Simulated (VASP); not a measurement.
Set up this calculation in VASP 6.6.1, as the native input.

```
Task                   : single point
Functional             : PBE
Dispersion             : D3
Potentials or basis    : VASP PAW PBE potentials, release 54 (Ti, H)
Cutoff                 : 500 eV
k mesh                 : 12 × 12 × 12
Occupations            : gaussian, width 0.05 eV
Spin                   : no spin polarisation
Further INCAR settings : ALGO = Normal; EDIFF = 1e-07; NBANDS = 10
```

The structure of TiH2 lies in POSCAR:

```
TiH2
1.0
   -1.4820593146      1.4820593146      1.9805659553
    1.4820593146     -1.4820593146      1.9805659553
    1.4820593146      1.4820593146     -1.9805659553
Ti H
1 2
Direct
    0.0000000000      0.0000000000      0.0000000000
    0.2500000000      0.7500000000      0.5000000000
    0.7500000000      0.2500000000      0.5000000000
```

The cell isn't the ideal one: volume scaled by 0.8.

The input as run:

INCAR

```
SYSTEM = TiH2
ALGO = Normal ; EDIFF = 1E-7
ENCUT = 500 ; GGA = PE
ISIF = 2 ; ISMEAR = 0
IVDW = 11 ; LASPH = .TRUE.
LCHARG = .FALSE. ; LREAL = .FALSE.
LWAVE = .FALSE. ; NBANDS = 10
NELM = 80 ; PREC = Accurate
SIGMA = 0.05
```

KPOINTS

```
k-points
0
G
  12 12 12
  0 0 0
```

Potentials or basis: VASP PAW PBE potentials, release 54 (Ti, H).

Command:

```bash
$ cat potpaw_PBE.54/Ti/POTCAR potpaw_PBE.54/H/POTCAR > POTCAR
$ mpirun -np 1 vasp_std > vasp.out
```

It gave:

```
Pressure                   : 39.3 GPa
Band gap on the k mesh     : none (metal or under the smearing width)
Dispersion energy per atom : -0.295 eV
```

Caveat: pairwise dispersion overbinds metals, which lowers pressure and volume.

Wall time 22 s on 1 thread of Intel(R) Xeon(R) Platinum 8488C (Sapphire Rapids) (shared host), peak memory 0.17 GiB.
